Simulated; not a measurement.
# Symmetry broken, then relaxed in ZnSe

The calculation used DFT PBE, scalar-relativistic, plane waves, PAW. Settings: plane waves to 420 eV, k-mesh 8×8×8 (Γ-centred), Gaussian smearing 0.05 eV. No spin polarisation. Energies are free energies at this smearing, counted from the undisturbed cell; pressure is positive in compression.

Zero of the scan (relaxed at this level):

```
Zn Se
1.0
     0.00000    2.86592    2.86592
     2.86592    0.00000    2.86592
     2.86592    2.86592    0.00000
Zn Se
1 1
Direct
  0.00000 0.00000 0.00000
  0.75000 0.75000 0.75000
```

The atoms are displaced (Å, in the unstrained cell):

```csv
atom,ux,uy,uz
Zn1,-0.341,0.795,-0.258
Se2,0.341,-0.795,0.258
```

Cell and atoms are then relaxed.

**Question.** Does the relaxation return to the undisturbed structure?

**Answer.** Yes (up to a choice of domain or origin): same space group and volume, and an energy 0.0 meV/atom from it. The disturbance itself cost 605.4 meV/atom. The final space group reads F-43m (tolerance 0.05 Å) and the volume changes by 0.04 %.

Final structure:

```xyz
2
Lattice="0.5929 2.0271 3.4596 4.0525 0.0000 4.0525 3.4596 2.0271 0.5929" Properties=species:S:1:pos:R:3 pbc="T T T"
Zn    3.5460    0.5068    3.5460
Se    2.5328    2.5338    2.5328
```

The relaxation, step by step (energy from the first step; small jumps at an unchanged geometry come where the plane waves are selected anew for the new cell):

```tsv
step	ΔE (meV/atom)	largest force component (eV/Å)	pressure (GPa)
1	0.0	3.194	8.44
2	-270.3	1.026	2.22
3	-362.9	0.238	1.76
4	-407.3	0.262	0.56
5	-463.7	0.451	1.05
6	-516.2	0.367	0.78
7	-546.2	0.084	0.90
8	-548.2	0.001	-0.40
9	-548.4	0.001	0.03
10	-573.6	0.001	1.45
11	-589.7	0.002	0.79
12	-601.1	0.010	0.40
13	-604.8	0.000	0.02
14	-605.4	0.000	0.05
15	-605.4	0.000	0.01
16	-605.4	0.000	0.01
```

Wall-clock times with 2 atoms in the input, where recorded: PBE single point (2 runs), 7.4 to 19 s each; PBE cell relaxation, 6.4 min. They ran on one thread of Intel Xeon Platinum 8259CL (Skylake/Cascade Lake). Launch command: `dft run input.yaml --threads 1 --pin off --max-ram 2560MiB --backend cpu --events-out ev --progress --plain --runs-dir out`. The times give a sense of scale, and aren't a controlled comparison. The hosts were shared with other jobs. The program was a development build.
